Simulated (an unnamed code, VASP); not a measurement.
**One calculation of InAs, two programs**

File INCAR:

```
SYSTEM = InAs
PREC = Accurate
ENCUT = 520
EDIFF = 1E-6
ISMEAR = 0
SIGMA = 0.15
LREAL = .False.
LASPH = .True.
NELM = 100
ALGO = Normal
ISIF = 2
LWAVE = .False.
LCHARG = .False.
GGA = PE
NBANDS = 16
```

The input KPOINTS:

```
regular mesh
0
Gamma
  12 12 12
  0 0 0
```

File POSCAR:

```
InAs
1.0
    0.0000000000      3.0933796587      3.0933796587
    3.0933796587      0.0000000000      3.0933796587
    3.0933796587      3.0933796587      0.0000000000
In As
1 1
Direct
    0.0043243185      0.0043243185     -0.0043243185
    0.7433729441      0.7433729441      0.7566270559
```

Input for the unnamed code:

```yaml
crystal:
  lattice:
    - [0.0, 3.0933796587, 3.0933796587]
    - [3.0933796587, 0.0, 3.0933796587]
    - [3.0933796587, 3.0933796587, 0.0]
  atoms:
    - { symbol: In, position: [0.0043243185, 0.0043243185, -0.0043243185] }
    - { symbol: As, position: [0.7433729441, 0.7433729441, 0.7566270559] }
basis:
  ecutwfc: 420
kpoints:
  mp_grid: { grid: [12, 12, 12] }
hamiltonian:
  xc: pbe
scf:
  occupations: { method: gaussian, width: 0.15 }
output:
  forces: true
  stress: true
  eigenvalues: true
  write_density: true
  write_potential: true
  elf: true
  volumetric_format: npy
```

Change from the starting cell: mode 5 frozen in at -0.041 Å and mode 6 at +0.000 Å (largest displacements).

Alike in both runs: task single point; functional PBE; k mesh 12 × 12 × 12; occupations gaussian, width 0.15 eV; no spin polarisation.

|  | VASP | unnamed code |
| --- | --- | --- |
| version | VASP 6.6.1 | unnamed code |
| potentials or method | VASP PAW PBE potentials, release 64 (In_d, As) | scalar-relativistic, plane waves, PAW |
| plane-wave cutoff (eV) | 520 | 420 |
| valence electrons in the cell | 18 | 28 |

The unnamed code gave:

| Item | Value |
| --- | --- |
| gap on the k mesh at the Fermi level (eV) | none |
| pressure (GPa) | 0.1 |
| largest component of the traceless stress (GPa) | 1.17 |
| rms of the force components (eV/Å) | 0.259 |

**Question.** Which values does VASP return?

**Answer.** gap on the k mesh at the Fermi level (eV): none; pressure (GPa): 0.1; largest component of the traceless stress (GPa): 1.18; rms of the force components (eV/Å): 0.259.

Atom by atom the forces differ by 0.001 eV/Å (rms over components). A gap of «none» marks a metal or a gap that the smearing closes. The two sets of potentials don't hold the same shells in valence.

Run times:

|  | unnamed code | VASP |
| --- | --- | --- |
| wall time | 21 s | not given |
| run on | 1 thread | 1 core |
| processor | Intel Xeon Platinum 8488C (Sapphire Rapids) | Intel Xeon Platinum 8259CL (Skylake/Cascade Lake) |
| launch command | `dft run input.yaml --threads 1 --pin off --max-ram 2048MiB --backend cpu --events-out ev --progress --plain --runs-dir out` | `mpirun -np 1 vasp_std > vasp.out` |

Each time is that of a single run on a host shared with other jobs, which can slow it. A run may also have computed things that aren't shown. The unnamed code was a development build.
